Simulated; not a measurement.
# VPbO3: two electronic states of one cell

An SCF can end in more than one state. Here VPbO3, a database structure at a slightly changed volume, is run from each state found earlier: which lies lowest, and what else changes?

All numbers below are computed with an electronic-structure code (DFT, PBE, with U_eff = 6.63 eV on V d, plane waves, PAW).

**1. The cell**

Symmetry: P4mm, No. 99, tetragonal system. Conventional cell: a = 3.844 Å, b = 3.844 Å, c = 4.699 Å, α = 90.00°, β = 90.00°, γ = 90.00°. Around Pb (site symmetry 4mm) lie 4 O at 2.41 Å. V (site symmetry 4mm) is surrounded by 5 O at 1.69 to 2.01 Å. O (site symmetry 4mm) has 1 V at 1.69 Å as nearest neighbours. Around O (site symmetry 2mm) lie 2 V at 2.01 Å and 2 Pb at 2.41 Å.

Structure file:

```
CELL_PARAMETERS angstrom
7.68759 0.00000 0.00000
0.00000 3.84380 0.00000
0.00000 0.00000 4.69941
ATOMIC_POSITIONS crystal
Pb 0.00000 0.00000 0.00000
Pb 0.50000 0.00000 0.00000
V 0.25000 0.50000 0.56770
V 0.75000 0.50000 0.56770
O 0.25000 0.50000 0.20870
O 0.75000 0.50000 0.20870
O 0.25000 0.00000 0.69190
O 0.75000 0.00000 0.69190
O 0.00000 0.50000 0.69190
O 0.50000 0.50000 0.69190
```

The states: A, V3 up, V4 up (collinear spin); B, V3 up, V4 down (collinear spin). Each run reads its own saved solution as saved_state.

**2. Run from state A**

Input file input.yaml:

```yaml
crystal:
  lattice:
    - [7.68759232, 0.0, 0.0]
    - [0.0, 3.84379616, 0.0]
    - [0.0, 0.0, 4.6994127]
  atoms:
    - { symbol: Pb, position: [0.0, 0.0, 0.0] }
    - { symbol: Pb, position: [0.5, 0.0, 0.0] }
    - { symbol: V, position: [0.25, 0.5, 0.5677], spin: 2.0 }
    - { symbol: V, position: [0.75, 0.5, 0.5677], spin: 2.0 }
    - { symbol: O, position: [0.25, 0.5, 0.2087] }
    - { symbol: O, position: [0.75, 0.5, 0.2087] }
    - { symbol: O, position: [0.25, 0.0, 0.6919] }
    - { symbol: O, position: [0.75, 0.0, 0.6919] }
    - { symbol: O, position: [0.0, 0.5, 0.6919] }
    - { symbol: O, position: [0.5, 0.5, 0.6919] }
kpoints:
  mp_grid: { grid: [3, 5, 4], shift: [0, 0, 0] }
magnetization:
  spin_polarized: true
scf:
  occupations: { method: fermi_dirac, width: 0.0692 }
  lower_state_search: "off"
  max_iter: 200
hamiltonian:
  pseudopotentials: { kind: paw }
  xc: pbe
  hubbard:
    projectors: all-electron-ortho-atomic
    sites: [{ species: V, l: d, u_eff: 6.63 }]
basis:
  ecutwfc: 420
  fft_grid_basis: typed
output:
  forces: true
  stress: true
  eigenvalues: true
  populations: true
  elf: true
  write_potential: true
  volumetric_format: npy
  dos:
    e_range: [-12, 8]
    de: 0.05
    projected: { site_lists: { O: [O], Pb: [Pb], V: [V] } }
  write_density: true
checkpoint:
  read: saved_state
```

The run is started by

```bash
dft run input.yaml --threads 2 --pin off --max-ram 5120MiB --backend cpu --events-out ev --progress --plain --runs-dir out
```

Output, cut to the lines that bear on the results:

```text
Warning: checkpoint.read: basis.xc_grid differs: saved 1, current 2 (points along each axis for each point of the dense box; where the key is left out runs that use forces, runs that use the stress, dielectric runs by a finite field, finite-displacement phonons, runs of [...]
Warning: RAYON_NUM_THREADS=2 ignored (pool sized by the plan → 2); use --threads N
Pb: projections on atomic orbitals take those of the free atom [Xe 4f14] 5d10 6s2 6p2, of charge +0.00 (hamiltonian.pseudopotentials.projection_atoms); the dataset's partial waves leave at most 2.1e-5 of an orbital's norm unspanned inside its sphere
V: projections on atomic orbitals take those of the free atom [Ne] 3s2 3p6 3d3 4s2, of charge +0.00 (hamiltonian.pseudopotentials.projection_atoms); the dataset's partial waves leave at most 5.8e-7 of an orbital's norm unspanned inside its sphere
O: projections on atomic orbitals take those of the free atom [He] 2s2 2p4, of charge +0.00 (hamiltonian.pseudopotentials.projection_atoms); the dataset's partial waves leave at most 1.9e-8 of an orbital's norm unspanned inside its sphere
[...]
Pseudopotentials: kind: paw
Pseudopotential: Pb, paw, valence charge 14, recommended cutoff 420 eV (normal), Pb.paw
Pseudopotential: V, paw, valence charge 13, recommended cutoff 420 eV (normal), V.paw
Pseudopotential: O, paw, valence charge 6, recommended cutoff 420 eV (normal), O.paw
Functional definition: PBE
[...]
Crystal: 10 atoms, lattice volume = 138.865 Å³
[...]
SCF converged after 14 iterations
Magnetization: 2.0000 μB (46.0000 up, 44.0000 down)
Absolute magnetization: 2.8751 μB (∫|ρ↑−ρ↓|, with the PAW one-centre terms)
Spin contamination: 0.0594 ħ² per cell (⟨S²⟩ above its minimum at these occupations)
[...]
Free energy (F): -33035.311081 eV
[...]
E sigma→0 (E₀):  -33035.311081 eV
Entropy (-TS):   -0.000001 eV (-0.000 meV/atom)
Fermi energy:    9.892222 eV
[...]
--- Forces (eV/Å), atoms counted from 1 ---
  atom   1  Pb     0.00000000     0.00000000     0.25553232
  atom   2  Pb     0.00000000     0.00000000     0.25553232
  atom   3  V      0.00000000    -0.00000000    -0.63706895
  atom   4  V      0.00000000    -0.00000000    -0.63706895
  atom   5  O     -0.00000000     0.00000000     0.61424210
  atom   6  O     -0.00000000     0.00000000     0.61424210
  atom   7  O     -0.00000000     0.00000000    -0.11634782
  atom   8  O     -0.00000000     0.00000000    -0.11634782
[...]
--- Stress (GPa, compression-positive) ---
        1.722065       0.000000       0.000000
        0.000000       1.717828       0.000000
       -0.000000       0.000000       0.838962
  P = ⅓ Tr σ = 1.4263 GPa (14.263 kbar)
--- Band table (eV; the first three rows and the last of 36) ---
[...]
Occupation matrices written to <dir>
--- Löwdin populations: 10 sites ---
  site symbol       q [e]    m [muB]
     0     Pb     13.1150     0.0215
     1     Pb     13.1150     0.0215
     2      V     11.4409     1.1911
     3      V     11.4409     1.1911
     4      O      6.6228    -0.1635
     5      O      6.6228    -0.1635
     6      O      6.8188    -0.0293
     7      O      6.8188    -0.0293
     8      O      6.8188    -0.0293
     9      O      6.8188    -0.0293
  spilling = 0.004082 (of n_electrons = 90.000000)
```

It took 26 s on 2 threads of Intel Xeon 6975P-C (Granite Rapids), shared host; peak memory 0.65 GiB.

**3. What state A looks like**

States per cell by energy window, from dos.tsv and pdos.tsv (tetrahedra; eV from the Fermi level):

```
from    to  total    up  down   O p  Pb s  Pb p   V d
-9.0  -8.0   1.52  1.17  0.34  0.50  0.77  0.02  0.18
-8.0  -7.0   2.49  0.83  1.66  0.76  1.49  0.03  0.09
-7.0  -6.0   0.90  0.90  0.00  0.30  0.06  0.07  0.46
-6.0  -5.0   6.43  3.71  2.72  4.17  0.10  0.47  1.38
-5.0  -4.0  10.03  4.94  5.08  7.10  0.17  0.47  1.96
-4.0  -3.0   8.34  3.88  4.45  6.87  0.11  0.25  0.83
-3.0  -2.0   7.33  3.49  3.85  6.33  0.21  0.22  0.41
-2.0  -1.0   4.95  3.06  1.89  3.35  0.69  0.42  0.42
-1.0   0.0   0.02  0.01  0.00  0.01  0.00  0.00  0.00
 0.0   1.0   0.03  0.03  0.00  0.01  0.00  0.00  0.03
 1.0   2.0   3.98  3.96  0.02  0.75  0.01  0.13  2.91
 2.0   3.0   6.73  2.44  4.28  1.16  0.01  0.42  4.69
 3.0   4.0   6.82  1.93  4.89  1.10  0.05  1.16  4.07
```

On the mesh the valence top lies at -0.79 eV and the conduction bottom at 0.83 eV on this scale.

Gathered by element (positive charge: electrons given up): Löwdin charges also hold the electrons that the projection spills.

```
element  atoms  Löwdin charge (e)  sphere moment, size (μB)
     Pb      2              +0.88                      0.00
      V      2              +1.56                      0.81
      O      6     -0.82 to -0.62              0.03 to 0.12
```

Löwdin charges rest on a small set of atomic orbitals that misses 0.4 % of the electrons, so they need not add up to the cell's charge and can differ from Bader's even in sign.

Occupation eigenvalues of the Hubbard shells:

```
atom  shell  spin               eigenvalues
  V3      d    up  0.25 0.26 0.26 0.37 0.99
  V3      d  down  0.07 0.18 0.18 0.23 0.29
  V4      d    up  0.25 0.26 0.26 0.37 0.99
  V4      d  down  0.07 0.18 0.18 0.23 0.29
```

The main site moments: V3 up, V4 up.

**4. State B: the run**

Input file input.yaml:

```yaml
crystal:
  lattice:
    - [7.68759232, 0.0, 0.0]
    - [0.0, 3.84379616, 0.0]
    - [0.0, 0.0, 4.6994127]
  atoms:
    - { symbol: Pb, position: [0.0, 0.0, 0.0], spin: 0.0 }
    - { symbol: Pb, position: [0.5, 0.0, 0.0], spin: 0.0 }
    - { symbol: V, position: [0.25, 0.5, 0.5677], spin: 2.0 }
    - { symbol: V, position: [0.75, 0.5, 0.5677], spin: -2.0 }
    - { symbol: O, position: [0.25, 0.5, 0.2087], spin: 0.0 }
    - { symbol: O, position: [0.75, 0.5, 0.2087], spin: 0.0 }
    - { symbol: O, position: [0.25, 0.0, 0.6919], spin: 0.0 }
    - { symbol: O, position: [0.75, 0.0, 0.6919], spin: 0.0 }
    - { symbol: O, position: [0.0, 0.5, 0.6919], spin: 0.0 }
    - { symbol: O, position: [0.5, 0.5, 0.6919], spin: 0.0 }
kpoints:
  mp_grid: { grid: [3, 5, 4], shift: [0, 0, 0] }
  band_path:
    path:
      - [0.0, 0.0, 0.0]
      - [0.0, 0.5, 0.0]
      - [1.0, 0.5, 0.0]
      - [0.0, 0.0, 0.0]
      - [0.0, 0.0, 0.5]
      - [0.0, 0.5, 0.5]
      - [1.0, 0.5, 0.5]
      - [0.0, 0.0, 0.5]
      - [0.0, 0.5, 0.0]
      - [0.0, 0.5, 0.5]
      - [1.0, 0.5, 0.0]
    npoints: 7
magnetization:
  spin_polarized: true
scf:
  occupations: { method: fermi_dirac, width: 0.0692 }
  lower_state_search: "off"
  max_iter: 200
hamiltonian:
  pseudopotentials: { kind: paw }
  xc: pbe
  hubbard:
    projectors: all-electron-ortho-atomic
    sites: [{ species: V, l: d, u_eff: 6.63 }]
basis:
  ecutwfc: 420
  fft_grid_basis: typed
output:
  forces: true
  stress: true
  eigenvalues: true
  populations: true
  elf: true
  write_potential: true
  volumetric_format: npy
  dos:
    e_range: [-12, 8]
    de: 0.05
    projected: { site_lists: { O: [O], Pb: [Pb], V: [V] } }
  write_density: true
checkpoint:
  read: saved_state
```

The run is started by

```bash
dft run input.yaml --threads 2 --pin off --max-ram 5120MiB --backend cpu --events-out ev --progress --plain --runs-dir out
```

Output, cut to the lines that bear on the results:

```text
Warning: checkpoint.read: basis.xc_grid differs: saved 1, current 2 (points along each axis for each point of the dense box; where the key is left out runs that use forces, runs that use the stress, dielectric runs by a finite field, finite-displacement phonons, runs of [...]
Warning: RAYON_NUM_THREADS=2 ignored (pool sized by the plan → 2); use --threads N
Pb: projections on atomic orbitals take those of the free atom [Xe 4f14] 5d10 6s2 6p2, of charge +0.00 (hamiltonian.pseudopotentials.projection_atoms); the dataset's partial waves leave at most 2.1e-5 of an orbital's norm unspanned inside its sphere
V: projections on atomic orbitals take those of the free atom [Ne] 3s2 3p6 3d3 4s2, of charge +0.00 (hamiltonian.pseudopotentials.projection_atoms); the dataset's partial waves leave at most 5.8e-7 of an orbital's norm unspanned inside its sphere
[...]
  atom   2  Pb     0.00000001     0.00000000     0.26046992
  atom   3  V      0.00000000     0.00000000    -0.61866220
  atom   4  V      0.00000000     0.00000000    -0.61866234
  atom   5  O      0.00000000     0.00000000     0.61277290
  atom   6  O      0.00000000     0.00000000     0.61277290
  atom   7  O      0.00000000     0.00000000    -0.11143158
  atom   8  O      0.00000000     0.00000000    -0.11143158
[...]
--- Stress (GPa, compression-positive) ---
        1.579214       0.000000       0.000000
        0.000000       1.790249       0.000000
        0.000000       0.000000       0.814077
  P = ⅓ Tr σ = 1.3945 GPa (13.945 kbar)
--- Band table (eV; the first three rows and the last of 36) ---
[...]
Occupation matrices written to <dir>
--- Löwdin populations: 10 sites ---
  site symbol       q [e]    m [muB]
     0     Pb     13.1142     0.0000
     1     Pb     13.1142     0.0000
     2      V     11.4417     1.1920
     3      V     11.4417    -1.1920
     4      O      6.6233    -0.1596
     5      O      6.6233     0.1596
     6      O      6.8191    -0.0256
     7      O      6.8191     0.0256
     8      O      6.8180    -0.0000
     9      O      6.8180    -0.0000
  spilling = 0.004083 (of n_electrons = 90.000000)
```

Wall time 37 s (2 threads of Intel Xeon 6975P-C (Granite Rapids), shared host); peak memory 1.2 GiB.

**5. What state B looks like**

States per cell by energy window, from dos.tsv and pdos.tsv (tetrahedra; eV from the Fermi level):

```
from    to  total    up  down   O p  Pb s  Pb p   V d
-9.0  -8.0   2.33  1.17  1.17  0.75  1.24  0.03  0.23
-8.0  -7.0   1.67  0.84  0.84  0.51  1.01  0.02  0.05
-7.0  -6.0   1.05  0.53  0.53  0.44  0.07  0.08  0.43
-6.0  -5.0   7.08  3.54  3.54  4.58  0.12  0.52  1.56
-5.0  -4.0   9.87  4.94  4.94  7.06  0.15  0.44  1.90
-4.0  -3.0   8.38  4.19  4.19  6.95  0.13  0.24  0.77
-3.0  -2.0   7.07  3.54  3.54  6.08  0.19  0.23  0.42
-2.0  -1.0   4.54  2.27  2.27  3.02  0.69  0.39  0.36
-1.0   0.0   0.00  0.00  0.00  0.00  0.00  0.00  0.00
 0.0   1.0   0.00  0.00  0.00  0.00  0.00  0.00  0.00
 1.0   2.0   4.87  2.44  2.44  0.90  0.01  0.18  3.56
 2.0   3.0   6.25  3.12  3.12  1.09  0.01  0.40  4.33
 3.0   4.0   6.97  3.49  3.49  1.10  0.05  1.29  4.07
```

On the mesh the valence top lies at -0.89 eV and the conduction bottom at 0.98 eV on this scale.

Gathered by element (positive charge: electrons given up): Löwdin charges also hold the electrons that the projection spills.

```
element  atoms  Löwdin charge (e)  sphere moment, size (μB)
     Pb      2              +0.89                      0.00
      V      2              +1.56                      0.81
      O      6     -0.82 to -0.62              0.00 to 0.12
```

The Löwdin projection spills 0.4 % of the electrons and depends on the orbitals chosen; where it disagrees with Bader's partition, neither is an observable.

Eigenvalues of the corrected shells' occupation matrices:

```
atom  shell  spin               eigenvalues
  V3      d    up  0.25 0.25 0.26 0.37 0.99
  V3      d  down  0.07 0.18 0.18 0.22 0.29
  V4      d    up  0.07 0.18 0.18 0.22 0.29
  V4      d  down  0.25 0.25 0.26 0.37 0.99
```

The main site moments: V3 up, V4 down.

**6. The states side by side**

```
state  free energy (meV/atom)  largest site moment (μB)  size of the net moment (μB/cell)  gap (eV)  pressure (GPa)  largest force (eV/Å)  SCF cycles
    A                     0.8                      0.81                              2.00      1.63             1.4                  0.64          14
    B                     0.0                      0.81                              0.00      1.87             1.4                  0.62          12
```

What this shows: States B and A are level within 1 meV per atom. Gaps that take in a band path and gaps read on the mesh alone aren't sampled alike.
